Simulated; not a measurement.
## Ge: equation of state with r2SCAN

**The experiment to reproduce.**

“Sub-monolayer structures of Ag overlayers on Ge(111): experimental observations and first-principles study”, 2019, arxiv:1908.00180 quotes, for a bulk crystal of Ge: bulk modulus 75.8 GPa.

The system is Ge.

```xyz
2
Lattice="0.0000 2.8289 2.8289 2.8289 0.0000 2.8289 2.8289 2.8289 0.0000" Properties=species:S:1:pos:R:3 pbc="T T T"
Ge    4.2434    4.2434    4.2434
Ge    2.8289    2.8289    2.8289
```

```yaml
Program: an electronic-structure code
Task: equation of state
Functional: r2SCAN
Potentials_or_basis: all-electron LAPW, scalar-relativistic
Basis_error_allowed: 0.001 eV/atom
k_mesh: 8 × 8 × 8
Occupations: fermi-dirac, width 0.05 eV
Spin: no spin polarisation
```

```
Equilibrium volume                      : 22.85 Å³/atom
Bulk modulus                            : 71 GPa
Pressure derivative of the bulk modulus : 5.3 (rough: it moves with the points fitted)
```

Energy against volume, from the lowest point:
```
volume (Å³/atom)  energy (meV/atom)
          21.281              27.14
          21.733              12.97
          22.186               4.10
          22.639               0.00
          23.092               0.16
          23.545               4.03
          23.997              11.10
```

All runs of the series together: 110 s on 1 thread of AMD EPYC (Zen 3), with other jobs on the host.

Against the measured bulk modulus of Ge, 75.8 GPa (quoted in “Sub-monolayer structures of Ag overlayers on Ge(111): experimental observations and first-principles study”, 2019, arxiv:1908.00180), the calculated 71 GPa is off by -6.7 %. The fit is for a static lattice scaled at fixed shape and fixed fractional positions. The cell as given is a measured one (22.64 Å³/atom); r2SCAN puts the equilibrium volume +0.9 % from it, thermal expansion not counted.
